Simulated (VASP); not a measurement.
Runs of VASP 6.6.1 on Zr. The structure is cubic, space group Im-3m (No. 229). Conventional cell: a = 3.620 Å, b = 3.620 Å, c = 3.620 Å, α = 90.00°, β = 90.00°, γ = 90.00°. Zr (site symmetry m-3m) is surrounded by 8 Zr at 3.14 Å. This isn't the form of Zr at room conditions, which is hcp.

```csv
task,level,potentials or basis,spin,U,cell,k mesh,cutoff (eV),smearing,optimiser,other keys,gap on the mesh (eV),pressure (GPa),moment (μB)
single point,LDA,"VASP PAW LDA potentials, release 64 (Zr_sv)","SOC, no magnetisation",-,cell strained at random at fixed volume,7 × 7 × 7,520,methfessel-paxton 0.2 eV,-,-,-,-8.7,-
relaxation of cell and atoms,SCAN+D4+U,"VASP PAW PBE potentials, release 64 (Zr_sv)","collinear, ferromagnetic start",Zr d U = 4 eV,relaxed from: volume scaled by 1.08,10 × 10 × 10,600,gaussian 0.05 eV,vasp,-,none,0.0,(a)
electric field gradients,RPBE+D4,"VASP PAW PBE potentials, release 64 (Zr_sv)","non-collinear, ferromagnetic start, SOC",-,as given,7 × 7 × 7,520,fermi-dirac 0.01 eV,-,NELMIN = 8; ISMEAR = -1; SIGMA = 0.01; EDIFF = 1e-05,-,-2.3,0.51
electron localisation function,PBE+D3(BJ)+U,"VASP PAW PBE potentials, release 54 (Zr_sv)","collinear, ferromagnetic start",Zr d U = 3 eV,volume scaled by 1.15,10 × 10 × 10,500,methfessel-paxton 0.2 eV,-,NBANDS = 10,none,(b),0.00
```

Task: Estimate the missing entries.

Result: (a) 1.54; (b) -9.2.

Caveats: the PAW data sets were made with another functional, which shifts forces and pressure a little (some runs); pairwise dispersion overbinds metals, which lowers pressure and volume (some runs); the U is typed as a test and isn't derived for this compound (some runs).

A k mesh can miss the band edges, and rows without SOC leave out spin-orbit coupling on Zr.

A gap of «none» marks a metal or a gap under the smearing width.

Cost: 4 timed runs behind this needed 39 s to 8.5 min of wall time each, on one MPI rank of various AMD EPYC and Intel Xeon processors. For example: LDA single point with spin-orbit coupling, 1.9 min; SCAN+D4+U cell relaxation, 8.5 min. Each time covers all that its run computed. The hosts were shared, so the times are rough.
